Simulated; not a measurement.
**Several inputs for AsH₃OF₆**

Cell: a computed structure from the Materials Project (it need not be an observed phase), atoms as given.

Space group P-1 (No. 2); a = 4.8202, b = 6.3476, c = 7.5289 Å, α = 86.03°, β = 84.83°, γ = 80.07°.

| site | Wyckoff | site symmetry | x | y | z |
| --- | --- | --- | --- | --- | --- |
| H1 | 2i | 1 | 0.0961 | 0.3719 | 0.7256 |
| H3 | 2i | 1 | 0.0395 | 0.1362 | 0.6742 |
| H5 | 2i | 1 | 0.8728 | 0.2489 | 0.8517 |
| As | 2i | 1 | 0.4505 | 0.7656 | 0.7561 |
| O | 2i | 1 | 0.9562 | 0.2740 | 0.7281 |
| F11 | 2i | 1 | 0.3318 | 0.5222 | 0.7376 |
| F13 | 2i | 1 | 0.1807 | 0.8939 | 0.6225 |
| F15 | 2i | 1 | 0.2043 | 0.8172 | 0.9424 |
| F17 | 2i | 1 | 0.5509 | 0.0118 | 0.7744 |
| F19 | 2i | 1 | 0.7024 | 0.6387 | 0.8943 |
| F21 | 2i | 1 | 0.6780 | 0.7152 | 0.5680 |

One atom of each set is listed.

Reference run. Method: Kohn–Sham DFT, PBE, plane waves and PAW, scalar-relativistic, 420 eV cutoff, Γ-centred 5×4×3 k-points, Fermi–Dirac smearing 0.02 eV.

It gives V_zz (10²¹ V/m²) F21 20.6 (η 0.02), O -15.47 (η 0.02), H1 3.14 (η 0.14), among others. Each of these runs changes the input as listed (caps on SCF iterations aside):

A. hamiltonian.xc: pbe → lda; kpoints.mp_grid.grid: [5, 4, 3] → [4, 3, 2]
B. basis.xc_grid: not typed → 3; scf.convergence.dr2_threshold: not typed → 1e-09

Q: Which of these changes matter for the gradients?

A: 

```json
{"run": "A", "F21 V_zz (η)": "20.4 (0.02)", "O V_zz (η)": "-14.71 (0.02)", "H1 V_zz (η)": "3.23 (0.13)", "largest change of a gradient tensor, all atoms": "0.76", "note": "converged; another functional; mesh coarser than the reference's"}
{"run": "B", "F21 V_zz (η)": "20.6 (0.02)", "O V_zz (η)": "-15.47 (0.02)", "H1 V_zz (η)": "3.14 (0.14)", "largest change of a gradient tensor, all atoms": "0.00", "note": "converged"}
```

Run A moves them most, on O (V_zz from -15.47 to -14.71).

Run A changes hamiltonian.xc, kpoints.mp_grid.grid together, so the table can't tell their shares apart.

On the reference run: At this cell the PBE pressure is 6 GPa, so with PBE the cell would grow if it were relaxed. The entry's cell may itself be off. The largest force is 0.5 eV/Å, so the atoms aren't at the calculated equilibrium and relaxing them would move these values.

Run times: 3 timed runs behind this (inputs of 22 atoms) needed 22 to 67 s of wall time each, on one thread of AMD EPYC 7R43 (Zen 3). Launch command: `dft run input.yaml --threads 1 --pin off --max-ram 2560MiB --backend cpu --events-out ev --progress --plain --runs-dir out`. The hosts were shared with other jobs. The program was a development build.
